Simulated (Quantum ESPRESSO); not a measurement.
**CaMn2P2: equation of state with PBE**

Crystal: CaMn2P2.

```
CELL_PARAMETERS angstrom
3.79455 0.00000 0.00000
-1.89728 3.28618 0.00000
0.00000 0.00000 6.78174
ATOMIC_POSITIONS crystal
Mn 0.66667 0.33333 0.38335
Mn 0.33333 0.66667 0.61665
Ca 0.00000 0.00000 0.00000
P 0.33333 0.66667 0.28199
P 0.66667 0.33333 0.71801
```

The cell is a database's computed one.

- Program: Quantum ESPRESSO 7.5
- Task: equation of state
- Functional: PBE
- Potentials or basis: GBRV 1.5 PBE
- Cutoff: 612 eV
- Density cutoff: 4898 eV
- k mesh: 8 × 8 × 4
- Occupations: fermi-dirac, width 0.05 eV
- Spin: collinear spin, ferromagnetic start
- Starting moments: [4.0, 4.0, 0.0, 0.0, 0.0] μB

```json
{"Equilibrium volume": "16.86 Å³/atom", "Bulk modulus at fixed shape and positions": "90 GPa", "Pressure derivative of the bulk modulus": "6.3 (rough: it moves with the points fitted)"}
```

Energy against volume, from the lowest point:
| volume (Å³/atom) | energy (meV/atom) |
| --- | --- |
| 15.898 | 17.65 |
| 16.237 | 6.90 |
| 16.575 | 1.30 |
| 16.913 | 0.00 |
| 17.251 | 2.37 |
| 17.590 | 7.96 |
| 17.928 | 16.48 |

All runs of the series together: 15 min on 2 threads of Arm Neoverse V1, on a shared host.

Caveat: the cell was scaled at fixed shape and fractional positions, which overstates the stiffness of a crystal with free parameters, most of all of layers and chains.
